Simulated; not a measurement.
Crystal: YbNi2P2.

```xyz
5
Lattice="-1.9166 1.9166 4.6625 1.9166 -1.9166 4.6625 1.9166 1.9166 -4.6625" Properties=species:S:1:pos:R:3 pbc="T T T"
Yb    0.0000    0.0000    0.0000
Ni    1.9166    0.0000    2.3312
Ni    0.0000    1.9167    2.3312
P     0.0000    0.0000    5.8281
P     0.0000    0.0000    3.4969
```

| Property | Result |
| --- | --- |
| Program | unnamed code |
| Task | single point |
| Functional | PBE |
| Potentials or basis | built-in PAW |
| Cutoff | 420 eV (not typed: the program's choice for these potentials) |
| k mesh | 10 × 10 × 10 |
| Occupations | fermi-dirac, width 0.05 eV |
| Spin | collinear spin, ferromagnetic start |
| Starting moments | [1.0, 1.0, 1.0, 0.0, 0.0] μB |

On this cell: pressure 4.2 GPa; largest force 0.567 eV/Å; net moment 0.00 μB per cell; band gap on the k mesh none (metal or under the smearing width).

The same run follows on a disturbed copy (atoms moved at random, drawn with an rms of 0.05 Å):

```xyz
5
Lattice="-1.9166 1.9166 4.6625 1.9166 -1.9166 4.6625 1.9166 1.9166 -4.6625" Properties=species:S:1:pos:R:3 pbc="T T T"
Yb    0.0431   -0.0208   -0.0633
Ni    1.8998   -0.0045    2.3050
Ni   -0.0250    1.8750    2.3365
P     0.0087   -0.0396    5.7709
P     0.0299    0.0293    3.4898
```

Problem. What does the disturbed cell give?

Solution. The energy (extrapolated to zero smearing) moves by +8.0 meV/atom; pressure 4.0 GPa; largest force 0.827 eV/Å; net moment 0.00 μB per cell; band gap on the k mesh none (metal or under the smearing width).

Forces in eV/Å, atoms in the order of the input:
```
Yb  -0.225  0.091  0.380
Ni   0.329 -0.288 -0.188
Ni   0.256  0.569 -0.419
P   -0.084  0.346 -0.074
P   -0.276 -0.719  0.301
```

Stress tensor (GPa, compression positive):
```
 3.70 -0.06 -0.31
-0.06  4.20 -1.26
-0.31 -1.26  3.99
```

Caveats: spin-orbit coupling is left out, which moves the levels of the heavy elements; the cell's inner coordinates are idealised or old, which leaves forces on the atoms; without U or exact exchange the f levels are misplaced, which can close gaps and shift moments and volumes; the starting moments weren't kept.

Run times: of two timed runs behind this (PBE single point; inputs of 5 atoms), the shorter needed 39 s of wall time and the longer 6.2 min, on 2 threads of Arm Neoverse V1. Launch command: `dft run input.yaml --threads 2 --pin off --max-ram 5120MiB --backend cpu --events-out ev --progress --plain --runs-dir out`. The hosts were shared, so the times are rough. The program was a development build.
